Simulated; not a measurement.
Wanted: the native input for a run.

| Property | Result |
| --- | --- |
| Task | relaxation of cell and atoms |
| Functional | PBEsol |
| Potentials or basis | built-in PAW |
| Cutoff | 420 eV (not typed: the program's choice for these potentials) |
| k mesh | 8 × 8 × 8 |
| Occupations | fermi-dirac, width 0.05 eV |
| Spin | no spin polarisation |
| Hubbard terms | Cu d U = 2 eV |
| Hubbard projectors | ortho-atomic (the default) |
| Double counting | fll (the default) |

The system is CuCl2.

```
Cu Cl
1.0
    -2.25486    2.25486    6.85990
     2.25486   -2.25486    6.85990
     2.25486    2.25486   -6.85990
Cu Cl
1 2
Cartesian
  0.0000 0.0000 0.0000
  2.2549 0.0000 0.0000
  0.0000 2.2549 0.0000
```

Measurements of this composition are mostly on another form, of space group No. 12.

These files were run (other wordings do the same):

input.yaml

```yaml
crystal:
  lattice:
    - [-2.254859, 2.254859, 6.859903]
    - [2.254859, -2.254859, 6.859903]
    - [2.254859, 2.254859, -6.859903]
  atoms:
    - { symbol: Cu, position: [0.0, 0.0, 0.0] }
    - { symbol: Cl, position: [0.0, 0.5, 0.5] }
    - { symbol: Cl, position: [0.5, 0.0, 0.5] }
hamiltonian:
  xc: pbesol
  pseudopotentials: { kind: paw }
  hubbard: { sites: [{ species: Cu, l: d, u_eff: 2.0 }] }
kpoints:
  mp_grid: { grid: [8, 8, 8] }
scf:
  occupations: { method: fermi_dirac, width: 0.05 }
output:
  forces: true
  stress: true
  eigenvalues: true
relax:
  f_tol: 0.01
  max_steps: 40
  cell: { stress_tol: 0.05 }
```

Potentials or basis: built-in PAW.

Launch:

```bash
$ dft run input.yaml --threads 2 --pin off --max-ram 5632MiB --backend cpu --events-out ev --progress --plain --runs-dir out
```

It gave:

| Property | Result |
| --- | --- |
| Relaxed volume | 40.94 Å³/atom |
| Relaxed cell | a = 6.939 Å, b = 6.939 Å, c = 6.939 Å, α = 142.53°, β = 142.53°, γ = 54.03° |
| Space group after relaxing (to 0.05 Å) | I4/mmm (No. 139) |
| Energy gained by relaxing | 4.6 meV/atom |
| Ionic steps | 8 |
| Pressure after relaxing | 0.0 GPa |
| Band gap on the k mesh | none (metal or under the smearing width) |

Caveat: the plane-wave basis is chosen anew once the cell has moved, so the energies of steps on either side of that aren't comparable; an odd number of electrons without spin polarisation forces a metal; a magnetic or distorted state may lie lower; the run has no spin polarisation; U without spin polarisation on a metal has little footing; the PAW data sets come from PBE, with cores solved anew for the run's functional, which leaves a small shift of forces and pressure.

It took 99 s on 2 threads of Intel(R) Xeon(R) Processor @ 2.50GHz (Skylake/Cascade Lake), on a shared host, peak memory 0.61 GiB.
